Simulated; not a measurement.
**YN: the effect of functional**

YN:

```
Y N
1.0
     0.00000    2.40554    2.40554
     2.40554    0.00000    2.40554
     2.40554    2.40554    0.00000
Y N
1 1
Direct
  0.00000 0.00000 0.00000
  0.50000 0.50000 0.50000
```

The cell isn't the ideal one: volume scaled by 0.96.

Alike in all runs:

| Quantity | Value |
| --- | --- |
| Program | unnamed code |
| Task | single point |
| Potentials or basis | all-electron LAPW, scalar-relativistic |
| Basis error allowed | 0.001 eV/atom |
| k mesh | 9 × 9 × 9 |
| Occupations | fermi-dirac, width 0.05 eV |
| Spin | no spin polarisation |

Q: One run gave: gap on the mesh 0.08 eV; pressure 5.1 GPa. Which functional did it use?
A. PBEsol
B. r2SCAN
C. LDA

A: A.

| functional | cutoff | gap on the mesh (eV) | pressure (GPa) |
| --- | --- | --- | --- |
| LDA | 251 eV (chosen from the basis error) | 0.07 | 1.1 |
| PBEsol | 252 eV (chosen from the basis error) | 0.08 | 5.1 |
| r2SCAN | 252 eV (chosen from the basis error) | 0.55 | 9.9 |

Caveats: an odd mesh through Γ misses points on the zone boundary, where band edges often lie.

Wall time of the runs with 2 atoms in the input: LDA single point, 7.2 s; PBEsol single point, 8.2 s; r2SCAN single point, 9.5 s. They ran on one thread of AMD EPYC 7R43 (Zen 3). This isn't a like-for-like benchmark. The hosts were shared with other jobs. The program was a development build.
